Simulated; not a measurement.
# BiTeBr (P3m1): G0W0 against its settings

A 3-atom cell of BiTeBr (P3m1) from a materials database, relaxed with r2SCAN+rVV10; one-shot G0W0 without spin-orbit coupling. Spin-unpolarised throughout; all numbers are computed.

```cif
data_structure
_symmetry_space_group_name_H-M 'P 1'
_symmetry_Int_Tables_number 1
_cell_length_a 4.2843
_cell_length_b 4.2843
_cell_length_c 6.6097
_cell_angle_alpha 90.000
_cell_angle_beta 90.000
_cell_angle_gamma 120.000
_cell_volume 105.07
loop_
_atom_site_label
_atom_site_type_symbol
_atom_site_fract_x
_atom_site_fract_y
_atom_site_fract_z
_atom_site_occupancy
Bi1 Bi 0.00000 0.00000 0.00713 1
Te1 Te 0.33333 0.66667 0.26945 1
Br1 Br 0.66667 0.33333 0.72342 1
```

Gaps are read over the mesh points alone. G0W0 here is at a finite number of bands, screening cutoff and k mesh, not at the basis limit.
```csv
start,potentials,frequency model,mesh,empty bands,screening cutoff (eV),Kohn-Sham gap (eV),G0W0 gap (eV),rough cost
r2SCAN,PAW,contour deformation,6×6×2,170,80,1.46,1.81,2.3 core-minutes
r2SCAN,PAW,contour deformation,6×6×2,395,140,1.46,1.87,13 core-minutes
HSE06,PAW,contour deformation,6×6×2,395,140,1.71,1.98,17 core-minutes
LDA,PAW,contour deformation,6×6×2,395,140,1.05,1.67,12 core-minutes
```

Over the mesh points the r2SCAN gap of 1.46 eV becomes a quasiparticle gap of 1.87 eV (direct at A), a change of +0.41 eV. Renormalisation factors Z lie between 0.74 and 0.79.

Raising bands and cutoff together moves the gap by +0.06 eV (80 to 140 eV); the last step is still large, so the basis limit isn't reached. Starting from HSE06 (1.71 eV against r2SCAN's 1.46 eV) gives 1.98 eV, +0.11 eV from G0W0@r2SCAN at the same screening cutoff. Starting from LDA (1.05 eV against r2SCAN's 1.46 eV) gives 1.67 eV, -0.20 eV from G0W0@r2SCAN at the same screening cutoff. r2SCAN runs take a wave cutoff of 500 eV.

Hardware for the timed runs behind this: 2 threads of Intel Xeon Platinum 8488C (Sapphire Rapids). The hosts were shared, and the program was a development build.
